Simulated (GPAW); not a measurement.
# Au (Fm-3m) in GPAW: notebook

One crystal, Au, is run at these levels: LDA, RPBE, vdW-DF2; tasks: band structure, equation of state.

Everything below comes from runs of GPAW 26.7.0. Logs are shortened: lines on timing, memory, paths and dates and some standing lists are left out, and cuts for length are marked. The log counts tension as positive stress, the text compression.

### Step 1. The crystal as given

It takes space group Fm-3m (No. 225, cubic). Conventional cell: a = 4.070 Å, b = 4.070 Å, c = 4.070 Å, α = 90.00°, β = 90.00°, γ = 90.00°. Au (site symmetry m-3m) is surrounded by 12 Au at 2.88 Å.

### Step 2. Band structure, LDA, spin-orbit coupling, no magnetisation

run.py reads:

```python
import numpy as np
from ase.dft.bandgap import bandgap
from ase.io import read, write
from ase.units import GPa
from gpaw import GPAW, PW
from gpaw.spinorbit import soc_eigenstates

atoms = read('POSCAR')

calc = GPAW(mode=PW(600),
            xc='LDA',
            kpts={'size': (11, 11, 11), 'gamma': True},
            occupations={'name': 'fermi-dirac', 'width': 0.05},
            nbands=14,
            convergence={'density': 1e-05, 'energy': 1e-05},
            maxiter=150,
            txt='gpaw.txt')
atoms.calc = calc
energy = atoms.get_potential_energy()
forces = atoms.get_forces()
stress = atoms.get_stress()
calc.write('gs.gpw')
write('result.traj', atoms)
print(f'Energy: {energy:.6f} eV')
print('Forces (eV/A):')
print(forces.round(4))
print('Stress (GPa):', (stress / GPa).round(3))
print('Fermi level:', round(calc.get_fermi_level(), 4), 'eV')
print(f'Gap: {bandgap(calc)[0]:.4f} eV, direct: {bandgap(calc, direct=True)[0]:.4f} eV')

path = atoms.cell.bandpath('GXWKGLUWLK,UX', npoints=100, eps=1e-4)
bs_calc = calc.fixed_density(kpts=path, symmetry='off', nbands=21,
                             convergence={'bands': 'CBM+6.0', 'eigenstates': 1e-6}, txt='bands.txt')
bs = bs_calc.band_structure()
bs.write('bs.json')
print(f'Gap on the path: {bandgap(bs_calc)[0]:.4f} eV')

soc = soc_eigenstates(bs_calc, theta=54.7, phi=45)
np.savetxt('soc_bands.dat', soc.eigenvalues(), fmt='%.4f')
mesh = soc_eigenstates('gs.gpw', theta=54.7, phi=45)
np.savetxt('soc_mesh.dat', mesh.eigenvalues(), fmt='%.4f')
print('Fermi level with spin-orbit coupling:', round(mesh.fermi_level, 4), 'eV')
```

POSCAR reads:

```
Au
1.0
    0.0000000000      2.0350000000      2.0350000000
    2.0350000000      0.0000000000      2.0350000000
    2.0350000000      2.0350000000      0.0000000000
Au
1
Direct
    0.0000000000      0.0000000000      0.0000000000
```

Potentials or basis: the program's PAW data sets (release 1.2.1) made for this functional, pw.

Started as:

```sh
$ OMP_NUM_THREADS=1 python run.py
```

gpaw.txt:

```text
__  _  _
 | _ |_)|_||  |
 |__||  | ||/\| - 26.7.0

Input parameters:
  mode=PW(ecut=600.0),
  convergence={'density': 1e-05, 'energy': 1e-05},
  kpts=MonkhorstPack(size=(11, 11, 11), gamma=True),
  maxiter=150,
  nbands=14,
  occupations=Occupations(name='fermi-dirac', width=0.05),
  xc=XC(name='LDA')

Diagonalizing LCAO Hamiltonian
Converting LCAO to pw mode

       Au

Atoms  # Å, Bohr magnetons
|   | symbol |        x |        y |        z |    initial magnetic moments |
|---|--------|----------|----------|----------|-----------------------------|
| 0 |     Au | 0.000000 | 0.000000 | 0.000000 | ( 0.0000,  0.0000,  0.0000) |

Unit cell  # Å
| periodic |        x |        y |        z |  lengths |    angles |
|----------|----------|----------|----------|----------|-----------|
|      yes | 0.000000 | 2.035000 | 2.035000 | 2.877925 | 60.000000 |
|      yes | 2.035000 | 0.000000 | 2.035000 | 2.877925 | 60.000000 |
|      yes | 2.035000 | 2.035000 | 0.000000 | 2.877925 | 60.000000 |

Number of symmetries: 48
Symmetry operations  # r_c * U_cc + t_c -> r_c
|    | kind |            matrix            |
|----|------|------------------------------|
|  0 |  σ   |  1, 0, 0,  1, 0,-1,  1,-1, 0 |
|  1 |  C2  |  1, 0, 0,  1,-1, 0,  1, 0,-1 |
|  2 |  E   |  1, 0, 0,  0, 1, 0,  0, 0, 1 |
|  3 |  σ   |  1, 0, 0,  0, 0, 1,  0, 1, 0 |
|  4 |  C4  |  1, 0,-1,  1, 0, 0,  1,-1, 0 |
|  5 |  S6  |  1, 0,-1,  1,-1, 0,  1, 0, 0 |
|  6 |  σ   |  1, 0,-1,  0, 1,-1,  0, 0,-1 |
|  7 |  C3  |  1, 0,-1,  0, 0,-1,  0, 1,-1 |
|  8 |  S6  |  1,-1, 0,  1, 0, 0,  1, 0,-1 |
|  9 |  C4  |  1,-1, 0,  1, 0,-1,  1, 0, 0 |
| 10 |  C3  |  1,-1, 0,  0,-1, 1,  0,-1, 0 |
| 11 |  σ   |  1,-1, 0,  0,-1, 0,  0,-1, 1 |
| 12 |  σ   |  0, 1, 0,  1, 0, 0,  0, 0, 1 |
| 13 |  C4  |  0, 1, 0,  0, 1,-1, -1, 1, 0 |
| 14 |  C3  |  0, 1, 0,  0, 0, 1,  1, 0, 0 |
| 15 |  S6  |  0, 1, 0, -1, 1, 0,  0, 1,-1 |
| 16 |  C2  |  0, 1,-1,  1, 0,-1,  0, 0,-1 |
| 17 |  σ   |  0, 1,-1,  0, 1, 0, -1, 1, 0 |
| 18 |  S4  |  0, 1,-1,  0, 0,-1,  1, 0,-1 |
| 19 |  C4  |  0, 1,-1, -1, 1, 0,  0, 1, 0 |
| 20 |  C3  |  0, 0, 1,  1, 0, 0,  0, 1, 0 |
| 21 |  σ   |  0, 0, 1,  0, 1, 0,  1, 0, 0 |
| 22 |  S6  |  0, 0, 1,  0,-1, 1, -1, 0, 1 |
| 23 |  C4  |  0, 0, 1, -1, 0, 1,  0,-1, 1 |
| 24 |  S4  |  0, 0,-1,  1, 0,-1,  0, 1,-1 |
| 25 |  C3  |  0, 0,-1,  0, 1,-1,  1, 0,-1 |
| 26 |  C2  |  0, 0,-1,  0,-1, 0, -1, 0, 0 |
| 27 |  S6  |  0, 0,-1, -1, 0, 0,  0,-1, 0 |
| 28 |  S4  |  0,-1, 1,  1,-1, 0,  0,-1, 0 |
| 29 |  C4  |  0,-1, 1,  0, 0, 1, -1, 0, 1 |
| 30 |  C2  |  0,-1, 1,  0,-1, 0,  1,-1, 0 |
| 31 |  σ   |  0,-1, 1, -1, 0, 1,  0, 0, 1 |
| 32 |  C3  |  0,-1, 0,  1,-1, 0,  0,-1, 1 |
| 33 |  S6  |  0,-1, 0,  0, 0,-1, -1, 0, 0 |
| 34 |  S4  |  0,-1, 0,  0,-1, 1,  1,-1, 0 |
| 35 |  C2  |  0,-1, 0, -1, 0, 0,  0, 0,-1 |
| 36 |  C2  | -1, 1, 0,  0, 1, 0,  0, 1,-1 |
| 37 |  S6  | -1, 1, 0,  0, 1,-1,  0, 1, 0 |
| 38 |  S4  | -1, 1, 0, -1, 0, 1, -1, 0, 0 |
| 39 |  C3  | -1, 1, 0, -1, 0, 0, -1, 0, 1 |
| 40 |  S6  | -1, 0, 1,  0, 0, 1,  0,-1, 1 |
| 41 |  C2  | -1, 0, 1,  0,-1, 1,  0, 0, 1 |
| 42 |  C3  | -1, 0, 1, -1, 1, 0, -1, 0, 0 |
| 43 |  S4  | -1, 0, 1, -1, 0, 0, -1, 1, 0 |
| 44 |  C2  | -1, 0, 0,  0, 0,-1,  0,-1, 0 |
| 45 |  i   | -1, 0, 0,  0,-1, 0,  0, 0,-1 |
| 46 |  σ   | -1, 0, 0, -1, 1, 0, -1, 0, 1 |
| 47 |  C2  | -1, 0, 0, -1, 0, 1, -1, 1, 0 |

BZ-sampling:
  Number of BZ points: 1331
  Number of IBZ points: 56

  Monkhorst-Pack size: [11, 11, 11]
  Monkhorst-Pack shift: [0, 0, 0]

K-points  # in reciprocal-cell coordinates
|     |                                coordinates |     weight |
|-----|--------------------------------------------|------------|
|   0 | (  0.00000000,   0.00000000,   0.00000000) | 0.00075131 |
|   1 | (  0.09090909,   0.09090909,   0.00000000) | 0.00450789 |
|   2 | (  0.09090909,   0.09090909,   0.09090909) | 0.00601052 |
|   3 | (  0.18181818,   0.09090909,   0.09090909) | 0.00901578 |
|   4 | (  0.18181818,   0.18181818,   0.00000000) | 0.00450789 |
|   5 | (  0.18181818,   0.18181818,   0.09090909) | 0.01803156 |
|   6 | (  0.18181818,   0.18181818,   0.18181818) | 0.00601052 |
|   7 | (  0.27272727,   0.18181818,   0.09090909) | 0.01803156 |
|   8 | (  0.27272727,   0.18181818,   0.18181818) | 0.01803156 |
|   9 | (  0.27272727,   0.27272727,   0.00000000) | 0.00450789 |
| ... |                                            |            |
|  55 | (  0.45454545,   0.45454545,   0.45454545) | 0.00601052 |

Plane wave coefficients: 572
Cutoff: 600.0 eV

Spin-components: 1 (collinear spins)
Bands:           14
Projectors:      6
Spin-degeneracy: 2
Datatype:        complex128

Parallelization:
  kpt:    1
  domain: 1
  band:   1

Density:
  Valence electrons: 11.0
  Components: 1
  Grid points: [18 18 18]
  Charge: 0.0  # |e|

Potential:
  Grid points: [18 18 18]

species:
  Au:
    name:    Gold
    Z:       79.0
    valence: 11
    core:    68
    charge:  0.0  # [|e|]
    compensation charges:
      type: gauss
      rc: 0.42  # [Å]
      lmax: 2
    cutoffs:
      filter: 2.33  # [Å]
      core: 2.81  # [Å]
    projectors
    | kind |    occ | energy [eV] | rcut [Å] |
    |------|--------|-------------|----------|
    |   6s |  1.000 |      -6.048 |    1.323 |
    |   6p |  0.000 |      -0.888 |    1.323 |
    |   5d | 10.000 |      -7.129 |    1.323 |
    |    s |        |      21.163 |    1.323 |
    |    p |        |      26.323 |    1.323 |
    |    d |        |      20.082 |    1.323 |

    Using partial waves for Au as LCAO basis

Reference energy: -516313.572935  # eV

eigensolver:
  PPCG
  Converge bands: occupied
  niter=2

density mixing:
  MSR1-Mixer
  Pratt-step length: 0.05
  Maximum mixing coefficient: 0.75
  Old densities: 10
  SVD Regularization: 0.005
  Good broyden scale: 1.0
  Trust region scale: 1.0
  Backstep threshold: 4.0
  History deletion threshold: 6.0
  Fourier metric: weight=20.0, sigma=0.015

occupation numbers:
  Fermi-Dirac:
    width: 0.0500  # eV

poisson solver:
  ecut: 4800.0  # eV

xc functional:
  name: None

convergence criteria:
- Maximum integral of absolute [dens]ity change: 1e-05 electrons / valence electron
- Maximum [total energy] change in last 3 cyles: 1e-05 eV / valence electron
- Maximum integral of absolute [eigenst]ate change: 4e-08 eV^2 / valence electron
maximum number of iterations: 150

SCF iterations
|iter     | |      energy | eigst |  dens |
|---------|-|-------------|-------|-------|
|iter:   1| |   -4.732945 | -0.44 |       |
|iter:   2| |   -4.658528 | -2.85 | -1.07 |
|iter:   3| |   -4.381125 | -2.08 | -1.12 |
|iter:   4| |   -4.377271 | -4.55 | -2.09 |
|iter:   5| |   -4.375899 | -4.46 | -2.39 |
|iter:   6| |   -4.375899 | -7.32 | -3.90 |
|iter:   7| |   -4.375898c| -7.54c| -4.21 |
|iter:   8| |   -4.375898c| -9.01c| -5.28c|

Converged in 8 steps
Energy contributions relative to reference atoms: (reference = -516313.572935)

Energy contributions:
  Kinetic:          -7.170819
  Coulomb:           5.955939
  Zero:              0.142305
  External:          0.000000
  Xc:               -3.302596
  Entropy:          -0.001454
  Spinorbit:         0.000000
  ----------------------------
  Free energy:      -4.376625
  Extrapolated:     -4.375898

dipole moment: (-13.968786, -13.968786, -13.968786)  # |e|*Ang

Fermi level: 9.783
Eigenvalues  # (at kpt = [0.000, 0.000, 0.000])
| band index |      eig [eV] | occ [0-2] |
|------------|---------------|-----------|
|          0 |        -0.267 |     2.000 |
|          1 |         5.033 |     2.000 |
|          2 |         5.033 |     2.000 |
|          3 |         5.033 |     2.000 |
|          4 |         6.596 |     2.000 |
|          5 |         6.596 |     2.000 |
|          6 |        25.884 |     0.000 |
|          7 |        29.573 |     0.000 |
|          8 |        29.573 |     0.000 |
|          9 |        29.573 |     0.000 |
|         10 |        33.586 |     0.000 |
|         11 |        37.895 |     0.000 |
|         12 |        37.895 |     0.000 |
|         13 |        37.895 |     0.000 |

No gap
No difference between direct/indirect transitions

Forces  # eV/Ang
|       x |       y |        z |
|---------|---------|----------|
| 0.00000 | 0.00000 | -0.00000 |  # Au   0

Stress tensor  # eV/Ang^3
|         x |         y |         z |
|-----------|-----------|-----------|
| -0.002024 |  0.000000 |  0.000000 |
|  0.000000 | -0.002024 | -0.000000 |
|  0.000000 | -0.000000 | -0.002024 |

# Writing to gs.gpw (mode='')
```

It took 34 s on 1 thread of Intel Xeon Platinum 8259CL at 2.50GHz (Skylake/Cascade Lake), shared host; peak memory 0.23 GiB.

What came out:

* Free energy: -4.3766 eV
* Pressure: 0.3 GPa
* Band gap along the path: none (metal or under the smearing width)

Levels at the corners of the path, in eV from the Fermi level:
| point | band 6 | band 7 | band 8 | band 9 | band 10 | band 11 | band 12 | band 13 | band 14 |
| --- | --- | --- | --- | --- | --- | --- | --- | --- | --- |
| Γ | -5.44 | -4.17 | -4.17 | -2.93 | -2.93 | -2.93 | -2.93 | 16.06 | 16.06 |
| X | -2.25 | -2.05 | -2.05 | -0.94 | -0.94 | 0.57 | 0.57 | 5.82 | 5.82 |
| W | -5.16 | -3.17 | -3.17 | -1.57 | -1.57 | 4.77 | 4.77 | 5.28 | 5.28 |
| K | -4.06 | -2.95 | -2.95 | -1.86 | -1.86 | 3.71 | 3.71 | 4.61 | 4.61 |
| Γ | -5.44 | -4.17 | -4.17 | -2.93 | -2.93 | -2.93 | -2.93 | 16.06 | 16.06 |
| L | -4.31 | -2.31 | -2.31 | -1.54 | -1.54 | -1.31 | -1.31 | 3.15 | 3.15 |
| U | -4.06 | -2.95 | -2.95 | -1.86 | -1.86 | 3.71 | 3.71 | 4.61 | 4.61 |
| W | -5.16 | -3.17 | -3.17 | -1.57 | -1.57 | 4.77 | 4.77 | 5.28 | 5.28 |
| L | -4.31 | -2.31 | -2.31 | -1.54 | -1.54 | -1.31 | -1.31 | 3.15 | 3.15 |
| K | -4.06 | -2.95 | -2.95 | -1.86 | -1.86 | 3.71 | 3.71 | 4.61 | 4.61 |
| U | -4.06 | -2.95 | -2.95 | -1.86 | -1.86 | 3.71 | 3.71 | 4.61 | 4.61 |
| X | -2.25 | -2.05 | -2.05 | -0.94 | -0.94 | 0.57 | 0.57 | 5.82 | 5.82 |

Caveat: with this Au data set, volumes or pressures lay over 1.5 % or 2 GPa off other programs in two to four cells of ten; spin-orbit coupling was added after a scalar SCF, so levels and gaps hold it while energy, forces, pressure and moments don't; this program's spin-orbit splittings come out too wide for heavy elements.

### Step 3. Equation of state, RPBE

run.py reads:

```python
from ase.eos import EquationOfState
from ase.io import Trajectory, read
from ase.units import GPa
from gpaw import GPAW, PW

atoms = read('Au.xyz')

traj = Trajectory('eos.traj', 'w')
volumes, energies = [], []
for x in [0.94, 0.96, 0.98, 1.0, 1.02, 1.04, 1.06]:
    a = atoms.copy()
    a.set_cell(atoms.cell * x**(1 / 3), scale_atoms=True)
    calc = GPAW(mode=PW(600),
                xc='RPBE',
                kpts={'size': (11, 11, 11), 'gamma': True},
                occupations={'name': 'fermi-dirac', 'width': 0.05},
                nbands=14,
                convergence={'density': 1e-05, 'energy': 1e-05},
                maxiter=150,
                txt=f'eos-{x:.2f}.txt')
    a.calc = calc
    energies.append(a.get_potential_energy(force_consistent=True))
    volumes.append(a.get_volume())
    p = -a.get_stress()[:3].mean() / GPa
    calc.write(f'eos-{x:.2f}.gpw')
    traj.write(a)
    print(f'{x:.2f} {volumes[-1]:10.4f} A^3 {energies[-1]:14.6f} eV {p:9.3f} GPa', flush=True)

v0, e0, B = EquationOfState(volumes, energies, eos='birchmurnaghan').fit()
print(f'V0 = {v0:.4f} A^3, E0 = {e0:.6f} eV, B0 = {B / GPa:.2f} GPa')
```

Au.xyz reads:

```xyz
1
Lattice="0.0000000000 2.0350000000 2.0350000000 2.0350000000 0.0000000000 2.0350000000 2.0350000000 2.0350000000 0.0000000000" Properties=species:S:1:pos:R:3 pbc="T T T"
Au     0.0000000000      0.0000000000      0.0000000000
```

Potentials or basis: the program's PAW data sets (release 1.2.1) made for this functional, pw.

Started as:

```sh
$ OMP_NUM_THREADS=1 python run.py
```

It took 93 s on 1 thread of Intel Xeon Platinum 8259CL at 2.50GHz (Skylake/Cascade Lake), shared host; peak memory 0.19 GiB.

The run converged. Its results:

| Item | Value |
| --- | --- |
| Equilibrium volume | 18.70 Å³/atom (rough: see the caveat) |
| Bulk modulus | 120 GPa (rough) |

Energy against volume, from the lowest point:
| volume (Å³/atom) | energy (meV/atom) |
| --- | --- |
| 15.843 | 227.71 |
| 16.181 | 164.52 |
| 16.518 | 113.16 |
| 16.855 | 72.17 |
| 17.192 | 40.35 |
| 17.529 | 16.62 |
| 17.866 | 0.00 |

Caveat: with this Au data set, volumes or pressures lay over 1.5 % or 2 GPa off other programs in two to four cells of ten; the minimum lies near or beyond the end of the volumes run. Spin-orbit coupling is left out, which matters for the levels of Au.

### Step 4. Band structure, vdW-DF2, spin-orbit coupling, no magnetisation

run.py reads:

```python
import numpy as np
from ase.dft.bandgap import bandgap
from ase.io import read, write
from gpaw import GPAW, PW
from gpaw.spinorbit import soc_eigenstates

atoms = read('POSCAR')

calc = GPAW(mode=PW(600),
            xc={'name': 'vdW-DF2', 'backend': 'libvdwxc'},
            kpts={'size': (11, 11, 11), 'gamma': True},
            occupations={'name': 'fermi-dirac', 'width': 0.05},
            nbands=14,
            convergence={'density': 1e-05, 'energy': 1e-05},
            maxiter=150,
            txt='gpaw.txt')
atoms.calc = calc
energy = atoms.get_potential_energy()
forces = atoms.get_forces()
calc.write('gs.gpw')
write('result.traj', atoms)
print(f'Energy: {energy:.6f} eV')
print('Forces (eV/A):')
print(forces.round(4))
print('Fermi level:', round(calc.get_fermi_level(), 4), 'eV')
print(f'Gap: {bandgap(calc)[0]:.4f} eV, direct: {bandgap(calc, direct=True)[0]:.4f} eV')

path = atoms.cell.bandpath('GXWKGLUWLK,UX', npoints=100, eps=1e-4)
bs_calc = calc.fixed_density(kpts=path, symmetry='off', nbands=21,
                             convergence={'bands': 'CBM+6.0', 'eigenstates': 1e-6}, txt='bands.txt')
bs = bs_calc.band_structure()
bs.write('bs.json')
print(f'Gap on the path: {bandgap(bs_calc)[0]:.4f} eV')

soc = soc_eigenstates(bs_calc, theta=90, phi=45)
np.savetxt('soc_bands.dat', soc.eigenvalues(), fmt='%.4f')
mesh = soc_eigenstates('gs.gpw', theta=90, phi=45)
np.savetxt('soc_mesh.dat', mesh.eigenvalues(), fmt='%.4f')
print('Fermi level with spin-orbit coupling:', round(mesh.fermi_level, 4), 'eV')
```

POSCAR is that of step 2.

Potentials or basis: GPAW PAW data sets (gpaw-data 1.2.1), pw.

Started as:

```sh
$ OMP_NUM_THREADS=1 python run.py
```

Wall time 33 s (1 thread of Intel Xeon Platinum 8259CL at 2.50GHz (Skylake/Cascade Lake), shared host); peak memory 0.24 GiB.

It converged, with:

| Item | Value |
| --- | --- |
| Free energy | -173.4990 eV |
| Band gap along the path | none (metal or under the smearing width) |

Levels at the corners of the path, in eV from the Fermi level:
```tsv
point	band 8	band 9	band 10	band 11	band 12	band 13
Γ	-4.37	-3.19	-3.19	-3.19	-3.19	16.03
X	-2.30	-1.22	-1.22	0.77	0.77	5.75
W	-3.39	-1.82	-1.82	4.72	4.72	5.32
K	-3.19	-2.12	-2.12	3.70	3.70	4.65
Γ	-4.37	-3.19	-3.19	-3.19	-3.19	16.03
L	-2.56	-1.82	-1.82	-1.06	-1.06	3.04
U	-3.19	-2.12	-2.12	3.70	3.70	4.65
W	-3.39	-1.82	-1.82	4.72	4.72	5.32
L	-2.56	-1.82	-1.82	-1.06	-1.06	3.04
K	-3.19	-2.12	-2.12	3.70	3.70	4.65
U	-3.19	-2.12	-2.12	3.70	3.70	4.65
X	-2.30	-1.22	-1.22	0.77	0.77	5.75
```

Caveat: spin-orbit coupling was added after a scalar SCF, so levels and gaps hold it while energy, forces, pressure and moments don't; this program's spin-orbit splittings come out too wide for heavy elements; the PAW data sets were made with another functional, which shifts forces and pressure a little.

### Step 5. For comparison

An earlier run on the cell as given: functional PBEsol; potentials or basis PAW data sets generated in the run's folder for this functional; cutoff 600 eV; basis pw; k mesh 11 × 11 × 11; occupations fermi-dirac, width 0.05 eV; no spin polarisation.

- Pressure: 4.7 GPa
- Band gap on the k mesh: none (metal or under the smearing width)

### Step 6. Overview

| task | level | potentials or basis | spin | band path | band points | spin axis theta (degrees) | spin axis phi (degrees) | soc after scf | pressure (GPa) |
| --- | --- | --- | --- | --- | --- | --- | --- | --- | --- |
| band structure | LDA | the program's PAW data sets (release 1.2.1) made for this functional, pw | SOC, no magnetisation | GXWKGLUWLK,UX | 100 | 54.7 | 45 | second variation | 0.3 |
| equation of state | RPBE | the program's PAW data sets (release 1.2.1) made for this functional, pw | off | - | - | - | - | - | - |
| band structure | vdW-DF2 | GPAW PAW data sets (gpaw-data 1.2.1), pw | SOC, no magnetisation | GXWKGLUWLK,UX | 100 | 90 | 45 | second variation | - |
| single point | PBEsol | PAW data sets generated in the run's folder for this functional, pw | off | - | - | - | - | - | 4.7 |

Alike in all rows: cell as given; k mesh 11 × 11 × 11; cutoff (eV) 600; smearing fermi-dirac 0.05 eV.

Caveats: with this Au data set, volumes or pressures lay over 1.5 % or 2 GPa off other programs in two to four cells of ten (some runs); spin-orbit coupling was added after a scalar SCF, so levels and gaps hold it while energy, forces, pressure and moments don't (some runs); this program's spin-orbit splittings come out too wide for heavy elements (some runs); the minimum lies near or beyond the end of the volumes run (some runs); the PAW data sets were made with another functional, which shifts forces and pressure a little (some runs).

Total energies depend on the potentials used, so only differences within one code and one set of settings carry meaning.
